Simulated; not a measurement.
**MgCd: computed DOS**

Space group Pmma (No. 51). a = 4.960 Å, b = 3.233 Å, c = 5.214 Å, α = 90.00°, β = 90.00°, γ = 90.00°
| atom | site | symmetry | x | y | z |
| --- | --- | --- | --- | --- | --- |
| Mg | 2f | mm2 | 0.2500 | 0.5000 | 0.3132 |
| Cd | 2e | mm2 | 0.2500 | 0.0000 | 0.8175 |

The runs use the primitive cell with vectors (4.960, 0.000, 0.000), (0.000, 3.233, 0.000), (0.000, 0.000, 5.214) Å, to which the k mesh refers.

The cell is the one relaxed in the Materials Project (mp-11307), not relaxed further here; entries there can be hypothetical.

The calculation used an electronic-structure code, DFT, r2SCAN, all-electron LAPW, scalar-relativistic.

Sampling and basis: a Γ-centred 8×13×8 k mesh, Fermi–Dirac smearing of 0.05 eV, basis error target 1 meV/atom, no spin polarisation.

States per eV and cell, averaged over 0.6 eV, from -5.8 to 2.4 eV, with energies (bin centres) from the Fermi level; empty bins are left out. 

| E (eV) | total |
| --- | --- |
| -5.6 | 0.88 |
| -5.0 | 0.89 |
| -4.4 | 0.91 |
| -3.8 | 0.98 |
| -3.2 | 1.15 |
| -2.6 | 1.16 |
| -2.0 | 1.35 |
| -1.4 | 1.42 |
| -0.8 | 1.24 |
| -0.2 | 1.09 |
| 0.4 | 0.95 |
| 1.0 | 1.68 |
| 1.6 | 1.48 |
| 2.2 | 1.58 |

Time and hardware: the run behind this (4 atoms in its input) took 2.6 min of wall time on one thread (processor not recorded). The command was `dft run input.yaml --threads 1 --pin off --max-ram 3072MiB --backend cpu --events-out ev --progress --plain --runs-dir out`. The program was a development build.
